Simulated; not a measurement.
# Zr$_{2}$Cu: all-electron results

```
Zr Cu
1.0
    -1.61020    1.61020    5.59160
     1.61020   -1.61020    5.59160
     1.61020    1.61020   -5.59160
Zr Cu
2 1
Direct
  0.34000 0.34000 0.00000
  0.66000 0.66000 0.00000
  0.00000 0.00000 0.00000
```

Atom numbers follow the list: Zr1, Zr2, Cu3.

The geometry is COD entry 1524981, unchecked; take it as a test cell.

Spin polarisation is left out, and whether a magnetic state lies lower isn't shown here.

Method: DFT, PBE, all-electron LAPW, scalar-relativistic.

Numerical set-up: a Γ-centred 14×14×14 k mesh, Fermi–Dirac smearing of 0.05 eV, basis error target 1 meV/atom, no spin polarisation.

| Item | Value |
| --- | --- |
| Stress xx, yy, zz (compression positive) | 1.73, 1.73, 2.13 GPa |
| Löwdin charges (with 0.29 e of the cell spilling out of the atomic basis, so their sizes and signs hang on that basis) | Zr1 -0.03, Cu3 0.35 e |
| Band gap | none: with an odd electron count and no spin polarisation the bands can't all be full, a metal in this set-up (spin order or a larger cell could open a gap) |
| Volume per atom | 130.4 bohr³ |

Q: Predict this quantity. Pressure at this cell.

A: 1.87 GPa.

Q: Density of states at the Fermi level (0.2 eV bin): what does the calculation give?

A: 1.58 states/eV per cell.

Q: Predict this quantity. Largest force.

A: 0.01973 Ha/bohr on Zr1.

The run behind this (3 atoms in its input) took 3.5 min (wall time) on one thread (processor not recorded). Command: `dft run input.yaml --threads 1 --pin off --max-ram 3072MiB --backend cpu --events-out ev --progress --plain --runs-dir out`. The program was a development build.
